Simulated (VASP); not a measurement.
# Transport in the constant relaxation-time approximation: misspelt approximation

Each of these inputs has this fault, where another one for the same material works.

| Material | Functional | What happens |
|---|---|---|
| TiCo, Pm-3m (no. 221) | PBEsol | stops |
| BN, P6_3/mmc (no. 194) | PBE | stops |
| CoO, Fm-3m (no. 225) | LDA | stops |
| ZnS, F-43m (no. 216) | PBE | stops |
| GaN, P6_3mc (no. 186) | LDA | stops |
| InP, F-43m (no. 216) | PBEsol | stops |
| Al₂Pt, Fm-3m (no. 225) | PBEsol | stops |
| PbTe, Fm-3m (no. 225) | LDA | stops |

VASP's message: «ELPH_SCATTERING_APPROX was not specified or recognized. Must be one or a combination of CRTA, SERTA, ERTA_TAU, ERTA_LAMBDA, MRTA_TAU or MRTA_LAMBDA».

The input for TiCo that works:

INCAR:
```
PREC = Accurate ; ENCUT = 440
EDIFF = 1E-8 ; LREAL = False
LASPH = True ; LWAVE = False
LCHARG = False ; ALGO = Normal
NELM = 100 ; ISMEAR = 1
SIGMA = 0.1 ; GGA = PS
ISPIN = 2 ; MAGMOM = 2 1
LMAXMIX = 4 ; ELPH_MODE = TRANSPORT
ELPH_SCATTERING_APPROX = CRTA ; TRANSPORT_RELAXATION_TIME = 1E-14
ELPH_ISMEAR = -24 ; ELPH_SELFEN_TEMPS = 300 500 700 900
ELPH_SELFEN_CARRIER_DEN = 0.0 ; TRANSPORT_NEDOS = 501
KPAR = 4 ; ELPH_FERMI_NEDOS = 501
ELPH_NBANDS = 22
```

KPOINTS:
```
Automatic mesh
0
Gamma
  12 12 12
  0 0 0
```

KPOINTS_ELPH:
```
Automatic mesh
0
Gamma
  22 22 22
  0 0 0
```

POSCAR:
```
TiCo
1.0
    2.9861109900      0.0000000000      0.0000000000
    0.0000000000      2.9861109900      0.0000000000
    0.0000000000      0.0000000000      2.9861109900
Co Ti
1 1
Direct
    0.5000000000      0.5000000000      0.5000000000
    0.0000000000      0.0000000000      0.0000000000
```

Commands:
```
cat potpaw_PBE.64/Co/POTCAR potpaw_PBE.64/Ti_sv/POTCAR > POTCAR
mpirun -np 4 vasp_std > vasp.out
```

Changes against the working input:
```
- ELPH_SCATTERING_APPROX = CRTA
+ ELPH_SCATTERING_APPROX = CRT
```
